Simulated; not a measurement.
## O interstitial in Si

Level of theory: DFT PBE, scalar-relativistic, plane waves, PAW. Settings: 420 eV cutoff, 3×3×3 k-mesh, Gaussian smearing of 0.02 eV, collinear spin in charge +1, -1 alone.

Host crystal, relaxed:

```yaml
crystal:
  lattice:
    - [3.85128, 0.00000, 0.00000]
    - [-1.92564, 3.33531, 0.00000]
    - [0.00000, 0.00000, 6.36502]
  atoms:
    - { symbol: Si, position: [0.33333, 0.66667, 0.06293] }
    - { symbol: Si, position: [0.66667, 0.33333, 0.56293] }
    - { symbol: Si, position: [0.33333, 0.66667, 0.43707] }
    - { symbol: Si, position: [0.66667, 0.33333, 0.93707] }
```

Supercell of 12 atoms, rows in host cell vectors: 0 0 -1; 2 1 0; -1 -2 0. Atoms relax at the host's cell, keeping the symmetry that the supercell leaves at the site. The cell is small, so energies carry finite-size errors of tenths of an eV. The host's Kohn–Sham gap is 0.45 eV. Atoms are taken from and returned to the elements' standard states.

Defect: O interstitial set at (0.000, 0.000, 0.250) of the host cell. Before relaxation its nearest neighbours are 6 Si at 2.52 Å.

| charge | E_f at the valence band top (eV) | moment (μB) | largest move (Å) | atoms near the site |
| --- | --- | --- | --- | --- |
| 0 | 1.01 | 0.00 | 0.18 | 6 Si at 2.38 Å |

Cost: 4 runs of about 3.1 core-minutes in all, on Arm Neoverse V1 (shared hosts).